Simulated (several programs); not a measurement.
**Many methods on one cell: SrZn2As2 (CaAl2Si2 type)**

Measured values to be reproduced:
- volume: 22.41 Å³ an atom (from the lattice constants; a, hexagonal setting; “Metallic behavior induced by potassium doping of the trigonal antiferromagnetic insulator EuMn2As2”; crystal about 3% Sr deficient with about 1.3 mol% Sn incorporated from the flux; 2016; arxiv:1606.03969)

SrZn2As2 built on the CaAl2Si2 prototype, relaxed with r2SCAN in the unnamed code, was computed with several methods. It is trigonal, P-3m1 (No. 164); a = 4.216 Å, c = 7.267 Å in the conventional setting, 22.37 Å³ an atom. Sr is surrounded by 6 As at 3.14 Å; Zn is surrounded by 4 As at 2.54–2.59 Å; As is surrounded by 4 Zn at 2.54–2.59 Å and 3 Sr at 3.14 Å. These are computed values for a spin-unpolarised cell that may be hypothetical.

```
Sr Zn As
1.0
     4.21562    0.00000    0.00000
    -2.10781    3.65084    0.00000
     0.00000    0.00000    7.26719
Sr Zn As
1 2 2
Direct
  0.00000 0.00000 0.00000
  0.33333 0.66667 0.62842
  0.66667 0.33333 0.37158
  0.33333 0.66667 0.27210
  0.66667 0.33333 0.72790
```

Gaps and times are for a single point on this cell; volume and bulk modulus come from each method's own relaxation or energy curve at fixed shape, which is too stiff where a cell has free coordinates or axes. Times are rough, from shared hosts (AMD EPYC 7R43 64-Core Processor; Intel Xeon Platinum 8375C CPU @ 2.90GHz). Each method has its own mesh and cell size. A dagger marks a closed or tiny gap in a crystal that DFT finds insulating: a failure of the method or a wrong SCF state. A double dagger marks a value from a curve with shape and coordinates held. A star marks a curve whose lowest point is an end point. PM7 (MOPAC), GFN1-xTB (tblite), GFN2-xTB (tblite) treat a cluster of cells at its zone centre, which samples few k points: where these miss a band edge, the gap comes out too large for that reason alone. Gaps from k meshes are read at a limited set of points (mesh, symmetry points, PBE's band edges), so each method's own least gap may be somewhat smaller. xTB and the PM methods were fitted mostly to molecules, and can miss a solid's gap by electronvolts. Minimal bases can be far off for gaps. Times of the plane-wave ladder aren't listed, since it ran on unlike processors and cards. GLLB-SC's gap includes the derivative discontinuity. d marks a direct gap, i an indirect one (no mark: not told apart), a dash a value that wasn't computed or didn't pass its checks.

| method | kind | gap (eV) | own volume (Å³/atom) | bulk modulus (GPa) | atoms computed | processor time |
| --- | --- | --- | --- | --- | --- | --- |
| PBEsol | semilocal | – | 21.76 | – | 5 | – |
| light PBE (260 eV and a coarse mesh) | light plane-wave | 0.38 i | – | – | 5 | 2.3 s |
| PBE | semilocal | 0.32 i | 22.94 | 57‡ | 5 | – |
| GFN1-xTB (tblite) | tight binding | 0.00† | – | – | cluster | – |
| PBE/SZV (CP2K) | small basis | 0.56 d | 24.47*‡ | 57*‡ | 5 | – |
| r2SCAN | semilocal | 0.72 d | 22.37 | 64‡ | 5 | – |
| LDA | semilocal | 0.17 i | 20.99 | – | 5 | – |
| GFN2-xTB (tblite) | tight binding | 0.00† | – | – | cluster | – |
| GLLB-SC (GPAW) | model potential | 0.56 | – | – | 5 | – |
| PBE/DZVP (CP2K) | small basis | 0.36 i | 23.24‡ | 57‡ | 5 | – |
| PM7 (MOPAC) | semi-empirical | 3.10 | – | – | cluster | – |
| PBE+SOC | semilocal | 0.22 i | – | – | 5 | – |
| PBE0 | hybrid | 1.74 i | – | – | 5 | – |
| HSE06 | hybrid | 1.14 d | – | – | 5 | – |
| r2SCANh | hybrid | 1.22 d | – | – | 5 | – |
| DDH-PBE0 | hybrid | 0.73 i | – | – | 5 | – |

Against HSE06 (1.14 eV) and with closed or daggered gaps left aside, the nearest gap at the points sampled is that of r2SCANh (+0.08 eV) and the farthest that of PM7 (MOPAC) (+1.96 eV). HSE06 is only a yardstick of convenience, and nearness to it can be luck.

Volumes against r2SCAN's: PBEsol -2.7 %, PBE +2.5 %, LDA -6.2 %.

Comparison with experiment:
- Volume, measured 22.41 Å³ an atom: PBEsol -2.9 %, PBE +2.4 %, r2SCAN -0.2 %, LDA -6.3 %.
The calculations are for a static lattice; samples hold vibrations, temperature and, in optical gaps, excitons. A measured value is shown where most reports agree with it, and only for the quantities listed.

Only the rows marked +SOC include spin-orbit coupling.
